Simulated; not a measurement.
Crystal: IrO2.

```
CELL_PARAMETERS angstrom
4.90337 0.00000 0.00000
0.00000 4.90337 0.00000
0.00000 0.00000 4.90337
ATOMIC_POSITIONS crystal
Ir 0.00000 0.00000 0.00000
Ir 0.00000 0.50000 0.50000
Ir 0.50000 0.00000 0.50000
Ir 0.50000 0.50000 0.00000
O 0.34987 0.34987 0.34987
O 0.65013 0.84987 0.15013
O 0.15013 0.65013 0.84987
O 0.84987 0.15013 0.65013
O 0.65013 0.65013 0.65013
O 0.34987 0.15013 0.84987
O 0.84987 0.34987 0.15013
O 0.15013 0.84987 0.34987
```

Measurements of this composition are mostly on another form, of space group No. 136.

Base run:

| Property | Result |
| --- | --- |
| Program | unnamed code |
| Functional | PBEsol |
| Potentials or basis | built-in PAW |
| Cutoff | 420 eV (not typed: the program's choice for these potentials) |
| k mesh | 5 × 5 × 5 |
| Occupations | fermi-dirac, width 0.05 eV |
| Spin | no spin polarisation |
| Hubbard terms | Ir d U = 3 eV |

Its results: band gap on the k mesh none (metal or under the smearing width); pressure -6.6 GPa; largest force 0.029 eV/Å.

After a change of settings the same cell gave: band gap on the k mesh none (metal or under the smearing width); pressure -8.0 GPa; largest force 0.074 eV/Å. Which change was it?
A. functional from PBEsol to PBE; hubbard terms from Ir d U = 3 eV to none; hubbard projectors from ortho-atomic (the default) to none
B. hubbard terms from Ir d U = 3 eV to Ir d U = 4 eV
C. hubbard terms from Ir d U = 3 eV to none; hubbard projectors from ortho-atomic (the default) to none

C.

Caveats: the PAW data sets come from PBE, with cores solved anew for the run's functional, which leaves a small shift of forces and pressure; U without spin polarisation on a metal has little footing (some runs).

Wall times with 12 atoms in the input: PBEsol single point, 1.9 s; PBEsol+U single point (6 runs), 2.9 to 3.5 s each; PBE band structure, 13 s. They ran on 4 threads of Arm Neoverse V1. Launch command: `dft run input.yaml --threads 4 --pin off --max-ram 11264MiB --backend cpu --events-out ev --progress --plain --runs-dir out`. The times give a sense of scale, and aren't a controlled comparison. The hosts were shared, so the times are rough. The program was a development build.
